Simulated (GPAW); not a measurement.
A run of GPAW 26.7.0:

The input run.py:

```python
from ase.filters import FrechetCellFilter
from ase.io import read, write
from ase.optimize import LBFGS
from gpaw import GPAW, PW

atoms = read('HfS2.xyz')

calc = GPAW(mode=PW(600),
            xc='LDA',
            kpts={'size': (8, 8, 5), 'gamma': True},
            occupations={'name': 'fermi-dirac', 'width': 0.05},
            nbands=24,
            convergence={'density': 1e-05, 'forces': 0.0001},
            maxiter=150,
            txt='gpaw.txt')
atoms.calc = calc
opt = LBFGS(FrechetCellFilter(atoms), trajectory='relax.traj', logfile='-')
done = opt.run(fmax=0.05, steps=40)
calc.write('gs.gpw')
write('result.traj', atoms)
print('Converged:', done)
print('Cell:', atoms.cell.cellpar().round(4))
print('Volume:', round(atoms.get_volume(), 4))
print(atoms.get_scaled_positions().round(5))
```

HfS2.xyz

```xyz
3
Lattice="3.6396641800 0.0000000000 0.0000000000 -1.8198320900 3.1520416411 0.0000000000 0.0000000000 0.0000000000 6.0555624700" Properties=species:S:1:pos:R:3 pbc="T T T"
Hf     0.0000000000      0.0000000000      0.0000000000
S     -0.0000000002      2.1013610942      1.4294031071
S      1.8198320902      1.0506805469      4.6261593629
```

Potentials or basis: the program's PAW data sets (release 1.2.1) made for this functional, pw.

The run is started by

```sh
$ OMP_NUM_THREADS=1 python run.py
```

Hardware: 1 thread of Arm Neoverse V2 (shared host).

Estimate the wall time of this run.

It took 5.4 min on 1 thread of Arm Neoverse V2, with other jobs on the host, peak memory 0.31 GiB. Counts: scf iterations 106, plane waves 2346, bands 24, k points 40, ion steps 10.
